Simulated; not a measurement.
# What is wrong with this input? (SnS2)

Someone meant to compute SnS2 with PBE, plane waves and PAW and wrote this input.

```yaml
crystal:
  lattice:
    - [3.6758468805, 0.0, 0.0]
    - [-1.8379234402, 3.1833767789, 0.0]
    - [0.0, 0.0, 12.33894862]
  atoms:
    - { symbol: Sn, position: [0.3333333333, 0.6666666667, 0.62501007] }
    - { symbol: Sn, position: [0.0, 0.0, 0.00658781] }
    - { symbol: S, position: [0.6666666667, 0.3333333333, 0.74340412] }
    - { symbol: S, position: [0.3333333333, 0.6666666667, 0.24340412] }
    - { symbol: S, position: [0.6666666667, 0.3333333333, 0.12501007] }
    - { symbol: S, position: [0.0, 0.0, 0.50658781] }
basis:
  ecutwfc: 420
kpoints:
  mp_grid: { grid: [12, 12, 4] }
hamiltonian:
  xc: pbe
scf:
  occupations: { method: gaussian, width: 0.1 }
  max_iter: 91
output:
  forces: true
  stress: true
  eigenvalues: true
```

Command:

```bash
dft run input.yaml --threads 1 --pin off --max-ram 2560MiB --backend cpu --events-out ev --progress --plain --runs-dir out
```

From the log (HF is the Harris–Foulkes energy, dr2 the density residual in eV):

```text
Pseudopotential: Sn, paw, valence charge 14, recommended cutoff 420 eV (normal)
Pseudopotential: S, paw, valence charge 6, recommended cutoff 420 eV (normal)
Crystal: 6 atoms, lattice volume = 144.386 Å³
Basis set: ecut = 420 eV, 2837 PW (Γ), exchange–correlation on 50×50×180 points (8 copies of the dense FFT grid, shifted against one another)
Bands: 32, of which v1, the nominal top of the filled ones, is band 26 counted from 1 (25 counted from 0)
Symmetry: 6 space group operations
Space group: P3m1 (ITA 156), of the structure as read, at distance tolerance 5.2e-5 Å
k-points: 69 of 576 (time reversal used)
Initial density: superposition of atomic densities, corrected by the library's trained network
SCF iter   1: HF=-15655.759088 eV  Δρ=3.54e-3  dr2=1.01e-1
SCF iter   2: HF=-15655.750566 eV  Δρ=2.51e-3  dr2=3.03e-2
SCF iter   3: HF=-15655.748833 eV  Δρ=1.80e-3  dr2=2.14e-2
SCF iter   4: HF=-15655.746536 eV  Δρ=8.05e-4  dr2=3.60e-3
   ...
SCF iter   7: HF=-15655.746163 eV  Δρ=4.08e-5  dr2=6.06e-6
SCF iter   8: HF=-15655.746163 eV  Δρ=1.36e-5  dr2=4.32e-7
SCF iter   9: F=-15655.746163 eV  HF=-15655.746163 eV  Δρ=5.32e-6  dr2=9.83e-8
SCF 1 converged in 9 iterations: F = -15655.746163 eV  dr2 = 9.83e-8
SCF converged after 9 iterations
Free energy (F): -15655.746163 eV
E sigma→0 (E₀):  -15655.731077 eV
Entropy (-TS):   -0.030172 eV (-5.029 meV/atom)
Fermi energy:    6.842983 eV
--- Forces (eV/Å), atoms counted from 1 ---
  atom   1  Sn    -0.00000000     0.00000000    -0.34990431
  atom   2  Sn     0.00000000     0.00000000    -1.01112302
  atom   3  S      0.00000000     0.00000000     0.59057175
  atom   4  S      0.00000000     0.00000000     0.81008650
  atom   5  S      0.00000000    -0.00000000     0.13037678
  atom   6  S     -0.00000000    -0.00000000    -0.16996737
--- Stress (GPa, compression-positive) ---
        2.570299       0.000000       0.000000
        0.000000       2.570299       0.000000
        0.000000       0.000000       4.428949
  P = ⅓ Tr σ = 3.1898 GPa (31.898 kbar)
```

Question: Which fault does the input hold?
A. A Hubbard U on a shell that the atom lacks
B. A cutoff far under the potentials' need
C. Two atoms' positions swapped
D. An atom left out of the cell, with fixed occupations
E. A charge on a gapped cell under fixed occupations

Answer: C. Two unlike atoms sit on each other's sites. The cure is the atoms on their own sites.

Mended input, as a difference (which also takes the smearing and iteration limit of the reference run):

```diff
 crystal:
   atoms:
-    - { symbol: Sn, position: [0.0, 0.0, 0.00658781] }
+    - { symbol: Sn, position: [0.66666667, 0.33333333, 0.12501007] }
-    - { symbol: S, position: [0.6666666667, 0.3333333333, 0.12501007] }
+    - { symbol: S, position: [0.0, 0.0, 0.00658781] }
 scf:
-  occupations: { method: gaussian, width: 0.1 }
-  max_iter: 91
+  occupations: { method: gaussian, width: 0.02 }
```

Result of the mended run: a largest force of 0.233 eV/Å, a gap on the mesh of 1.43 eV. The faulty run's energy lay 530 meV per atom higher.

The mended run took 51 s on 1 thread of Intel(R) Xeon(R) Processor @ 2.50GHz (Skylake/Cascade Lake), with other jobs on the host, peak memory 0.49 GiB.

This form isn't the usual stable structure of the compound.